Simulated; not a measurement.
Put ZrS₃ in P6/mmm (No. 191): Zr on 1a; S on 2e and 1b.

Theory: DFT PBE, scalar-relativistic, plane waves, PAW. Cutoff 420 eV, Γ-centred mesh, Gaussian smearing, no spin polarisation.

Energies over the elements count from the elements' standard structures at the same level, with no fitted energy shifts.

Question: Predict the relaxed structure.

Answer:

Space group P6/mmm (No. 191). a = 3.487 Å, b = 3.487 Å, c = 9.107 Å, α = 90.00°, β = 90.00°, γ = 120.00°
```
atom  site  symmetry       x       y       z
  Zr    1a     6/mmm  0.0000  0.0000  0.0000
   S    2e       6mm  0.0000  0.0000  0.2613
   S    1b     6/mmm  0.0000  0.0000  0.5000
```

Around Zr lie 2 S at 2.38 Å; S on a site of symmetry 6mm is surrounded by 1 S at 2.17 Å and 1 Zr at 2.38 Å; S on a site of symmetry 6/mmm is surrounded by 2 S at 2.17 Å. Another local minimum with the same sites may exist.

Question: And its energy and gap?

Answer: The energy over the elements is +0.24 eV/atom and the gap on the 18×18×6 mesh of the 4-atom cell is 0 eV (a metal). A positive value: parting into the elements would lower its energy.

The last run used Gaussian smearing of 0.10 eV. The reference form of S is held partly by dispersion forces, which this level lacks. Symmetry constrained the relaxation, so the result can be a saddle point. Another cell of ZrS3 relaxed alike, in P2_1/m (a Materials Project cell), lies 1.48 eV/atom lower, so this cell isn't the stable form at this level.

Wall times, where recorded: PBE single point (2 runs, 4 atoms), 2.2 to 4.8 s each; PBE cell relaxation (3 runs, 4 to 8 atoms), 26 to 64 s each. They ran on one thread of Arm Neoverse V2. Launch command: `dft run input.yaml --threads 1 --pin off --max-ram 2560MiB --backend cpu --events-out ev --progress --plain --runs-dir out`. The times give a sense of scale, and aren't a controlled comparison. The hosts were shared with other jobs. The program was a development build.
